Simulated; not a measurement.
BiPt: frozen-core PAW against all-electron methods

```yaml
crystal:
  lattice:
    - [4.31500, 0.00000, 0.00000]
    - [-2.15750, 3.73690, 0.00000]
    - [0.00000, 0.00000, 5.49000]
  atoms:
    - { symbol: Bi, position: [0.33333, 0.66667, 0.25000] }
    - { symbol: Bi, position: [0.66667, 0.33333, 0.75000] }
    - { symbol: Pt, position: [0.00000, 0.00000, 0.00000] }
    - { symbol: Pt, position: [0.00000, 0.00000, 0.50000] }
```

Atom numbers follow the list: Bi1, Bi2, Pt3, Pt4.

The cell comes from COD entry 9008911, which wasn't checked; take it as a given geometry.

Spin–orbit coupling is left out, though it moves levels of the heavy atoms by tenths of an eV or more.

All numbers are computed: DFT, PBE, PAW with the program's default frozen-core files, scalar-relativistic; DFT, PBE, all-electron PAW with datasets made for the crystal, scalar-relativistic; DFT, PBE, all-electron LAPW, scalar-relativistic.

For PAW: a Γ-centred 9×9×6 k mesh, Fermi–Dirac smearing of 0.05 eV, cutoff 420 eV, no spin polarisation. The crystal-made all-electron datasets (AE datasets) take a cutoff of 280 eV at this cell. LAPW targets a basis error of 0.5 meV/atom. The runs share mesh, smearing and spin set-up. Plane-wave (PAW) pressures include the program's estimate of the Pulay term.

Stress and pressure are positive in compression.

No spin–orbit coupling: at heavy atoms the gradients can be off by tens of per cent for that reason.

In a metal, gradients converge slowly with the k mesh: the values move by tens of per cent from one mesh to another, at times in sign, so only the comparison on one mesh counts.

Levels count from the Fermi level.

```
                             quantity     PAW  AE datasets    LAPW
                       pressure (GPa)    8.26         8.27    8.27
                      stress xx (GPa)    8.39         8.40    8.40
                      stress zz (GPa)    8.00         8.01    8.01
       highest filled level at Γ (eV)  -1.731       -1.730  -1.730
         lowest empty level at Γ (eV)   0.297        0.296   0.296
       highest filled level at K (eV)  -0.194       -0.194  -0.194
         lowest empty level at K (eV)   0.403        0.403   0.403
       highest filled level at M (eV)  -1.353       -1.353  -1.353
         lowest empty level at M (eV)   2.229        2.229   2.229
field gradient Vzz at Bi1 (10²¹ V/m²)    2.13         2.28       –
field gradient Vzz at Pt3 (10²¹ V/m²)  -11.68       -11.96       –
```

PAW's pressure differs from the LAPW value by about 0.01 GPa or less.

Time and hardware: 3 timed runs behind this (inputs of 4 atoms) needed 44 s to 4.9 min of wall time each, on one thread (processor not recorded). Launch command: `dft run input.yaml --threads 1 --pin off --max-ram 3072MiB --backend cpu --events-out ev --progress --plain --runs-dir out`. The program was a development build.
